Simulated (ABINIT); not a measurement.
Runs of ABINIT 10.8.3 (patched build) on Te. It takes space group R-3m (No. 166, trigonal). The conventional cell has a = 4.612 Å, b = 4.612 Å, c = 5.073 Å, α = 90.00°, β = 90.00°, γ = 120.00°. Te (site symmetry -3m) is surrounded by 6 Te at 3.15 Å. This isn't the form of Te at room conditions, which is trigonal, of chains.

| task | level | potentials or basis | cell | k mesh | cutoff (eV) | cell freedom (optcell) | optimiser (ionmov) | cutoff smearing ecutsm (Ha) | force stop (Ha/bohr) | fine-grid cutoff | gap on the mesh (eV) | pressure (GPa) |
| --- | --- | --- | --- | --- | --- | --- | --- | --- | --- | --- | --- | --- |
| relaxation of cell and atoms | LDA | PseudoDojo NC SR LDA v0.4.1 standard | relaxed | 7 × 7 × 7 | 1088 | 2 | 2 | 0.5 | 2e-05 | - | none | 0.0 |
| single point | LDA | PseudoDojo NC SR LDA v0.4.1 standard | cell relaxed | 7 × 7 × 7 | 1088 | - | - | - | - | - | none | 0.0 |
| single point | PBEsol | PseudoDojo NC SR PBEsol v0.4.1 standard | as given | 7 × 7 × 7 | 925 | - | - | - | - | - | none | -1.0 |
| single point | PBEsol | JTH PAW PBE v2.0 | as given | 7 × 7 × 7 | 299 | - | - | - | - | 598.65 eV | none | -0.5 |
| positron lifetime | PBEsol | JTH PAW PBE v2.0 | as given | 6 × 6 × 6 | 299 | - | - | - | - | 598.65 eV | none | (a) |

Alike in all rows: no spin polarisation; smearing fermi-dirac 0.05 eV.

Problem. Estimate the missing entries.

Solution. (a) -0.7.

Caveats: the PAW data sets were made with another functional, which shifts forces and pressure a little (some runs); the cutoff is short for stress, so the pressure is rough (some runs); the PAW basis is incomplete for the positron (some runs).

A k mesh can miss the band edges, and the runs leave out spin-orbit coupling on Te.

A gap of «none» marks a metal or a gap under the smearing width.

The runs don't all hold the same shells in valence.

Cost: 5 timed runs behind this needed 1.7 s to 5.3 min of wall time each (median 20 s), on one thread of Arm Neoverse V1 or Intel Xeon 6975P-C (Granite Rapids). Among them: PBEsol single point (2 runs), 3 to 20 s each; LDA single point, 29 s; LDA cell relaxation, 5.3 min. Launch command: `abinit run.abi > log 2>&1`. The times give a sense of scale, and aren't a controlled comparison. The hosts were shared with other jobs, which can slow a run.
